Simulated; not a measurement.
Frozen normal mode in AlGaAs$_{2}$

Method: DFT r2SCAN, scalar-relativistic, plane waves, PAW. The runs took a 500 eV cutoff, a Γ-centred 12×12×12 mesh and Gaussian smearing (0.05 eV). No spin polarisation. Energies are free energies at this smearing, counted from the undisturbed cell; pressure is positive in compression.

Reference structure (as given, not relaxed at this level; it stands at 0.1 GPa, and it needn't be the usual structure):

```xyz
4
Lattice="2.0057 1.1580 6.5459 -2.0057 1.1580 6.5459 0.0000 -2.3159 6.5459" Properties=species:S:1:pos:R:3 pbc="T T T"
Al    0.0000    0.0000   19.6329
Ga    0.0000    0.0000    9.8213
As    0.0000    0.0000    2.4516
As    0.0000    0.0000   12.2788
```

A zone-centre mode of this cell is frozen in: each atom moves by x times its row below, so x is the largest displacement.
```
atom ux uy uz
 Al1   0.980  0.000  0.000
 Ga2  -0.728  0.000  0.000
 As3  -0.676  0.000  0.000
 As4   1.000  0.000  0.000
```

| x (Å) | ΔE (meV/cell) | force along the mode (eV/Å) | pressure (GPa) | gap on the mesh (eV) |
| --- | --- | --- | --- | --- |
| -0.2000 | 66.2 | 0.68 | -0.2 | 1.26 |
| -0.1000 | 16.1 | 0.33 | 0.0 | 1.33 |
| 0.0000 | 0.0 | 0.00 | 0.1 | 1.34 |
| 0.0250 | 1.0 | -0.08 | 0.1 | 1.34 |
| 0.0500 | 4.0 | -0.16 | 0.1 | 1.34 |
| 0.0750 | 9.0 | -0.24 | 0.0 | 1.34 |
| 0.1250 | 25.3 | -0.41 | -0.1 | 1.32 |
| 0.1500 | 36.7 | -0.50 | -0.1 | 1.31 |
| 0.1750 | 50.3 | -0.59 | -0.2 | 1.29 |

By symmetry 0.2000 repeats -0.2000, -0.1500 repeats 0.1500, 0.1000 repeats -0.1000, -0.0500 repeats 0.0500 in energy, with the opposite slope along the path.

Time and hardware: 9 of the runs behind this (r2SCAN single point; inputs of 4 atoms) took 82 s to 6.5 min of wall time each (median 84 s), on 1 to 2 threads of AMD EPYC (Zen 3) or Intel Xeon 6975P-C (Granite Rapids). Launch command of the longest: `dft run input.yaml --threads 1 --pin off --max-ram 2560MiB --backend cpu --events-out ev --progress --plain --runs-dir out`. The hosts were shared, and the program was a development build.
